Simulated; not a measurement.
A run of the program is set up as follows.

The input input.yaml:

```yaml
crystal:
  lattice:
    - [3.9755720963, 2.29529762, 2.6165425814]
    - [-3.9755720963, 2.29529762, 2.6165425814]
    - [0.0, -4.59059524, 2.6165425814]
  atoms:
    - { symbol: Si, position: [0.28432908, 0.5, 0.71567092] }
    - { symbol: Si, position: [0.5, 0.71567092, 0.28432908] }
    - { symbol: Si, position: [0.71567092, 0.28432908, 0.5] }
    - { symbol: O, position: [0.333518335, 0.666481665, 0.0] }
    - { symbol: O, position: [0.666481665, 0.0, 0.333518335] }
    - { symbol: O, position: [0.0, 0.333518335, 0.666481665] }
    - { symbol: O, position: [0.69051177, 0.5, 0.30948823] }
    - { symbol: O, position: [0.5, 0.30948823, 0.69051177] }
    - { symbol: O, position: [0.30948823, 0.69051177, 0.5] }
hamiltonian:
  xc: pbe
  pseudopotentials: { kind: paw }
  dispersion: d4
kpoints:
  mp_grid: { grid: [5, 5, 5] }
scf:
  occupations: { method: fermi_dirac, width: 0.05 }
output:
  forces: true
  stress: true
  eigenvalues: true
  write_density: true
  write_potential: true
  elf: true
  volumetric_format: npy
relax:
  f_tol: 0.01
  max_steps: 40
  cell: { stress_tol: 0.05 }
```

Potentials or basis: built-in PAW.

The run is started by

```console
$ dft run input.yaml --threads 4 --pin off --max-ram 11264MiB --backend cpu --events-out ev --progress --plain --runs-dir out
```

(1) Estimate the relaxed cell.

(2) Predict the band gap on the k mesh.

Answers

(1) a = 5.288 Å, b = 5.288 Å, c = 5.288 Å, α = 97.33°, β = 97.33°, γ = 97.33°.

(2) 5.58 eV, direct.

Caveat: odd divisions of the mesh miss points on the zone boundary, where band edges often lie, so the gap on the mesh can be too wide; the plane-wave basis is chosen anew once the cell has moved, so the energies of steps on either side of that aren't comparable.

The PBE+D4 cell relaxation behind this (9 atoms in its input) needed 20 s (wall time) on 4 threads of Arm Neoverse V2, with a peak memory of 0.45 GiB. The host was shared, and the program was a development build.
